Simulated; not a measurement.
A surface is cut from this relaxed crystal of NbAs2:

```yaml
crystal:
  lattice:
    - [4.71742, -1.70525, -0.00148]
    - [4.71742, 1.70525, -0.00148]
    - [-3.86042, 0.00000, 6.85559]
  atoms:
    - { symbol: Nb, position: [0.15684, 0.15684, 0.19583] }
    - { symbol: Nb, position: [0.84316, 0.84316, 0.80417] }
    - { symbol: As, position: [0.40519, 0.40519, 0.10682] }
    - { symbol: As, position: [0.59481, 0.59481, 0.89318] }
    - { symbol: As, position: [0.85857, 0.85857, 0.47149] }
    - { symbol: As, position: [0.14143, 0.14143, 0.52851] }
```

Miller indices refer to the conventional cell of C2/m (No. 12), a = 9.435 Å, b = 3.411 Å, c = 7.868 Å, α = 90.00°, β = 119.40°, γ = 90.00°.

The (100) slab of 12 planes, 11.9 Å thick with 15 Å of vacuum as cut; outer planes As (top) and NbAs (bottom).

Theory: DFT PBE, scalar-relativistic, plane waves, PAW. Plane waves to 420 eV, a k mesh through Γ of 10×5×1 on the computed 18-atom cell and Gaussian smearing (0.10 eV); no spin polarisation. The cell repeats along c with a dipole correction in the vacuum.

With the atoms at the bulk's places:

| Property | Result |
| --- | --- |
| Surface energy (mean of both faces) | 1.97 J/m² |
| Work function | 5.03 eV (top), 3.87 eV (bottom) |
| Dipole of the slab along +c, per cell | -0.17 e·Å |

(1) What changes when all atoms relax within this surface cell and its symmetry?

Results:

(1) The energy falls by 0.231 J/m² a face, and the largest move is 0.74 Å.

For the relaxed slab, the surface energy (mean of both faces) is 1.73 J/m² and the work function is 4.87 eV (top), 3.93 eV (bottom). The dipole of the slab along +c, per cell is -0.14 e·Å.

```
plane (bottom to top) atoms spacing to next, bulk (Å) relaxed (Å) change (%) rumpling (Å)
                    1   NbAs                      1.658        1.610        -2.9         0.361
                    2   NbAs                      0.447        0.350       -21.6         0.150
                    3     As                      1.559        1.605        +3.0         0.000
                    4     As                      0.447        0.490        +9.7         0.000
                    5   NbAs                      1.658        1.640        -1.1         0.041
                    6   NbAs                      0.447        0.440        -1.5         0.067
                    7     As                      1.559        1.609        +3.2         0.000
                    8     As                      0.447        0.435        -2.5         0.000
                    9   NbAs                      1.658        1.608        -3.0         0.051
                   10   NbAs                      0.447        0.467        +4.6         0.017
                   11     As                      1.559        1.638        +5.1         0.000
                   12     As                                                             0.000
```

Wall time of the runs, where recorded: PBE single point (2 runs, 6 to 18 atoms), 34 s to 2.6 min each; PBE relaxation (18 atoms), 21 min. They ran on 2 threads of Arm Neoverse V2. Launch command: `dft run input.yaml --threads 2 --pin off --max-ram 5120MiB --backend cpu --events-out ev --progress --plain --runs-dir out`. The times give a sense of scale, and aren't a controlled comparison. The hosts were shared with other jobs. The program was a development build.
